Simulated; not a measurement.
**Stiffness of TlI from strained cells**

```xyz
2
Lattice="4.1980 0.0000 0.0000 0.0000 4.1980 0.0000 0.0000 0.0000 4.1980" Properties=species:S:1:pos:R:3 pbc="T T T"
Tl    0.0000    0.0000    0.0000
I     2.0990    2.0990    2.0990
```

Atoms are numbered in the order listed.

The cell is COD entry 9008795, as deposited and not checked against the literature; nothing was relaxed.

No spin–orbit coupling, which matters for the heavy atoms here.

Method: DFT, PBE, all-electron LAPW, scalar-relativistic.

Numerical set-up: a Γ-centred 6×6×6 k mesh, Fermi–Dirac smearing of 0.01 eV, basis error target 1 meV/atom, no spin polarisation.

The unstrained cell is at 1.22 GPa. Large strains and very small stresses are left out. Each strain is applied once, with fractional coordinates held (clamped ions), and σ below is the change of stress, positive in tension. One finite strain gives stress–strain coefficients at this pressure with an error of the order of the strain times third-order constants, a few per cent for each per cent of strain.

Task: Estimate the stiffness probed by this change, and the stress that it gives: x and y strained by -1 %, z held.

Result: σxx = -0.56 GPa, σzz = -0.31 GPa and εxx = εyy = -0.0100, so C12 = σzz/(2εxx) = 16 GPa and C11 + C12 = σxx/εxx = 56 GPa.

Task: What do those two numbers (x and y strained by -1 %, z held) give for C11, and is the cell stable to tetragonal shear?

Result: C11 = 56 − 16 = 40 GPa and C11 − C12 = 24 GPa: positive, so stable to it.

Of two timed runs behind this (inputs of 2 atoms), the shorter took 10 s of wall time and the longer 13 s, on one thread (processor not recorded). The program was a development build.
